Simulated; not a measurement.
# NaHF₂, space group C2: a convergence test of the plane-wave cutoff

Computed with the DFT code, driven from Python.

`nahf2.cif`
```cif
data_NaHF2
_cell_length_a 3.822406
_cell_length_b 3.822406
_cell_length_c 3.244220
_cell_angle_alpha 96.05859
_cell_angle_beta 96.05859
_cell_angle_gamma 96.94848
_symmetry_space_group_name_H-M 'P 1'
_symmetry_Int_Tables_number 1
loop_
_symmetry_equiv_pos_as_xyz
'x, y, z'
loop_
_atom_site_label
_atom_site_type_symbol
_atom_site_fract_x
_atom_site_fract_y
_atom_site_fract_z
Na1 Na    0.262752    0.737248    0.500000
H2 H    0.901683    0.098317    0.000000
F3 F    0.123141    0.283474    0.890620
F4 F    0.716526    0.876859    0.109380
```

Typed at the interpreter:
```pycon
>>> import dft as az
>>> from ase.io import read
>>> import pandas as pd
>>> atoms = read("nahf2.cif")
>>> structure = az.Crystal.from_ase(atoms)
>>> model = (
...     structure.calculation()
...     .functional("lda")
...     .kpoints(3, 3, 4, center="gamma")  # sampling of the Brillouin zone
...     .scf(tolerance=1e-07, algorithm="density_mixing")
...     .occupations(az.OccupationsMethod.FIXED)  # whole-number filling, right only where there is a gap
... )
>>> rows = []
>>> for value in [250, 300, 350, 400, 450, 500]:
...     report = model.basis(value).run(threads=1, pin="off").report
...     rows.append((value, report["free_energy_ev"] / len(report["lattice"]["sites"]), report["n_iterations"], report["n_pw"]))
...
DeckWarning: basis.ecutwfc = 250 eV is below the records' recommended 420 eV, and the density's cutoff is lower with it unless basis.ecutrho_ratio is high enough to keep the records' density cutoff: compare with a run at a higher cutoff
DeckWarning: basis.ecutwfc = 300 eV is below the records' recommended 420 eV, and the density's cutoff is lower with it unless basis.ecutrho_ratio is high enough to keep the records' density cutoff: compare with a run at a higher cutoff
DeckWarning: basis.ecutwfc = 350 eV is below the records' recommended 420 eV, and the density's cutoff is lower with it unless basis.ecutrho_ratio is high enough to keep the records' density cutoff: compare with a run at a higher cutoff
DeckWarning: basis.ecutwfc = 400 eV is below the records' recommended 420 eV, and the density's cutoff is lower with it unless basis.ecutrho_ratio is high enough to keep the records' density cutoff: compare with a run at a higher cutoff
>>> table = pd.DataFrame(rows, columns=["cutoff (eV)", "F/atom (eV)", "iterations", "plane waves"])
>>> table.round(5)
   cutoff (eV)  F/atom (eV)  iterations  plane waves
0          250   -766.56741           7          411
1          300   -767.86698           6          561
2          350   -768.17625           6          671
3          400   -768.23751           6          853
4          450   -768.24696           6         1027
5          500   -768.24795           6         1169
>>> # the last row is the reference
>>> for row in rows[:-1]:
...     shift = 1000 * (row[1] - rows[-1][1])
...     print(f"{row[0]}: {shift:+.2f} meV/atom" + ("  (within 5 meV)" if abs(shift) < 5 else ""))
...
250: +1680.53 meV/atom
300: +380.97 meV/atom
350: +71.70 meV/atom
400: +10.44 meV/atom
450: +0.99 meV/atom  (within 5 meV)
```

From 450 eV on it stays within 5 meV an atom of the value at 500 eV; the first row (250 eV) is off by 1680.5 meV and the last but one by 0.99 meV. The energy falls steadily, as expected when plane waves are added.

Reading the output:
- Energy and stress may still move on a finer k-point mesh.
- The structure comes from a database of computed cells and needn't be a stable or known phase.
- Warnings are shown shortened and without file and line.
- Shifts are counted from the last row, which is itself no proven limit.
- Finished in 6.2 s on 1 thread of Arm Neoverse V1, with other jobs on the host, peak memory 0.42 GiB.
